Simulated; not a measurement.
## Bands of TlBr

```xyz
2
Lattice="0.0000 3.3420 3.3420 3.3420 0.0000 3.3420 3.3420 3.3420 0.0000" Properties=species:S:1:pos:R:3 pbc="T T T"
Tl    0.0000    0.0000    0.0000
Br    3.3420    3.3420    3.3420
```

Atoms are numbered in the order listed.

Structure from Materials Project entry mp-568560 (possibly hypothetical), not relaxed further.

No spin–orbit coupling, which matters for the heavy atoms here.

Computed with DFT, r2SCAN, all-electron LAPW, scalar-relativistic.

The runs use a Γ-centred 6×6×6 k mesh, Fermi–Dirac smearing of 0.02 eV, basis error target 1 meV/atom, no spin polarisation.

Points in fractions of the reciprocal vectors of this cell: Γ (0, 0, 0), X (0.5, 0, 0.5), U (0.625, 0.25, 0.625), K (0.375, 0.375, 0.75), L (0.5, 0.5, 0.5), W (0.5, 0.25, 0.75). The path joins them by straight lines in the order Γ–X–U–K–Γ–L–W–X; legs that retrace an earlier one aren't tabulated. Energies are in eV from the top of the valence band.

Question: List the levels at K between -20 and 8.5 eV.

Answer: -14.15, -10.38, -10.36, -10.35, -10.34, -10.29, -4.44, -2.81, -1.97, -1.36, 4.51, 5.42, 5.58, 7.85.

Question: List the levels at L between -20 and 8.5 eV.

Answer: -14.15, -10.40 (×2), -10.38, -10.35 (×2), -5.18, -1.55 (×2), 0.00, 2.51, 4.58 (×2).

Question: List the levels at W between -20 and 8.5 eV.

Answer: -14.15, -10.37 (×3), -10.34, -10.28, -4.37, -2.64 (×2), -0.88, 4.34, 5.38 (×2).

Question: What is the band gap?

Answer: 2.51 eV, direct at L (0.5, 0.5, 0.5).

Run time: the run behind this (2 atoms in its input) needed 20 s on one thread (processor not recorded). The program was a development build.
